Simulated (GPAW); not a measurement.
Crystal: GaN.

```
Ga N
1.0
     3.18000    0.00000    0.00000
    -1.59000    2.75396    0.00000
     0.00000    0.00000    5.16600
Ga N
2 2
Direct
  0.66667 0.33333 0.50000
  0.33333 0.66667 0.00000
  0.66667 0.33333 0.87500
  0.33333 0.66667 0.37500
```

```yaml
Program: GPAW 26.7.0
Task: relaxation of cell and atoms
Functional: PBEsol
Potentials_or_basis: PAW data sets generated in the run's folder for this functional
Cutoff: 800 eV
Basis: pw
k_mesh: 7 × 7 × 4
Occupations: fermi-dirac, width 0.05 eV
Spin: no spin polarisation
```

At the start: pressure 9.3 GPa; volume 11.31 Å³/atom.

**Question.** How do energy, volume and symmetry change on relaxing?

**Answer.** Over 6 steps the energy falls by 15.8 meV/atom and the volume is 11.80 Å³/atom (+4.3 %); space group P6_3mc (No. 186, to 0.05 Å).

The path:
| step | energy change (eV) | largest force (eV/Å) | pressure (GPa) | volume (Å³) |
| --- | --- | --- | --- | --- |
| 1 | 0.0000 | 0.1775 | 9.30 | 45.24 |
| 2 | -0.0198 | 0.0843 | 7.61 | 45.56 |
| 3 | -0.0604 | 0.1146 | 1.16 | 46.91 |
| 4 | -0.0624 | 0.0821 | 0.30 | 47.11 |
| 5 | -0.0634 | 0.0246 | -0.09 | 47.20 |
| 6 | -0.0634 | 0.0028 | -0.05 | 47.19 |

Final structure:
```xyz
4
Lattice="3.2238 0.0000 0.0000 -1.6119 2.7919 0.0000 0.0000 0.0000 5.2426" Properties=species:S:1:pos:R:3 pbc="T T T"
Ga    1.6119    0.9306    2.6160
Ga    0.0000    1.8613   -0.0053
N     1.6119    0.9306    4.5926
N     0.0000    1.8613    1.9712
```

Caveat: the data sets keep Ga 3d, Li 1s and Be 1s frozen, and some such compounds lay over 1.5 % in volume off other programs; the real-space grid changes only in steps as the cell moves.

The PBEsol cell relaxation behind this (4 atoms in its input) took 1.9 min of wall time on one thread of Arm Neoverse V2. The host was shared, so the time is rough.
